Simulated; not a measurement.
The system is K2S.

```
K S
1.0
     0.00000    3.70694    3.70694
     3.70694    0.00000    3.70694
     3.70694    3.70694    0.00000
K S
2 1
Cartesian
  1.8535 1.8535 1.8535
  5.5604 5.5604 5.5604
  0.0000 0.0000 0.0000
```

The cell is a database's computed one.

Base run:

- Program: an electronic-structure code
- Functional: LDA
- Potentials or basis: all-electron LAPW, scalar-relativistic
- Cutoff: 119 eV (chosen from the basis error)
- Basis error allowed: 0.002 eV/atom
- k mesh: 6 × 6 × 6
- Occupations: fermi-dirac, width 0.05 eV
- Spin: no spin polarisation

Its results: band gap on the k mesh 2.10 eV, indirect (least direct gap 2.30 eV); pressure -1.8 GPa.

Task: The run is repeated on the same cell with these changes: functional from LDA to PBEsol. What comes out?

Result: Band gap on the k mesh 2.27 eV, indirect (least direct gap 2.47 eV); pressure -0.6 GPa.

PBEsol binds less tightly than LDA, so the same cell stands under more pressure.

Wall time of the runs with 3 atoms in the input: LDA band structure, 4.1 s; PBEsol band structure, 5 s. They ran on 2 threads of Intel Xeon Platinum 8375C (Ice Lake). The times give a sense of scale, and aren't a controlled comparison. The hosts were shared, so the times are rough. The program was a development build.
